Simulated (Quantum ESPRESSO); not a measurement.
**EuMg2Sb2 under changes of volume**

One of the cells (28.900 Å³/atom); the others are scaled copies at fixed shape and fractional positions:

```
CELL_PARAMETERS angstrom
4.66349 0.00000 0.00000
-2.33174 4.03870 0.00000
0.00000 0.00000 7.67216
ATOMIC_POSITIONS crystal
Eu 0.00000 0.00000 0.00000
Sb 0.33333 0.66667 0.25290
Sb 0.66667 0.33333 0.74710
Mg 0.66667 0.33333 0.36920
Mg 0.33333 0.66667 0.63080
```

```yaml
Program: Quantum ESPRESSO 7.5
Functional: PBEsol
Potentials_or_basis: SSSP 1.3 efficiency PBE
Cutoff: 748 eV
Density_cutoff: 5987 eV
k_mesh: 7 × 7 × 4
Occupations: fermi-dirac, width 0.05 eV
Spin: collinear spin, ferromagnetic start
Starting_moments: "[7.0, 0.0, 0.0, 0.0, 0.0] μB"
```

| volume (Å³/atom) | energy over the lowest point (meV/atom) | pressure (GPa) |
| --- | --- | --- |
| 27.721 | 2.25 | 1.1 |
| 28.310 | 0.00 | 0.1 |
| 28.900 | 1.22 | -0.8 |
| 29.490 | 5.56 | -1.6 |
| 30.080 | ? | ? |

Problem. What does the run at 30.080 Å³/atom give?

Solution. Energy over the lowest point 12.68 meV/atom; pressure -2.3 GPa.

Worked out: A Birch-Murnaghan fit of order 2 (a polynomial in V^(-2/3)) to the other rows has its minimum at 28.39 Å³/atom with B0 = V·E''(V) = 45 GPa at fixed shape and positions, which overstates the stiffness. It gives 12.72 meV/atom at 30.080 Å³/atom, against the run's 12.68, and -dE/dV = -2.3 GPa, against -2.3.

Energies are extrapolated to zero smearing.

Caveats: the potentials were made for another functional, which shifts forces and pressure; a cell with one magnetic atom can't hold antiferromagnetic order, which such compounds often take; without U or exact exchange the f levels are misplaced, which can close gaps and shift moments and volumes.

Timing: 5 timed runs behind this (PBEsol single point; inputs of 5 atoms) took 10 to 15 min of wall time each (median 11 min), on 2 MPI ranks of Arm Neoverse V1. Launch command: `OMP_NUM_THREADS=1 mpirun -n 2 pw.x -nk 2 -in pw.in > pw.out`. The hosts were shared with other jobs.
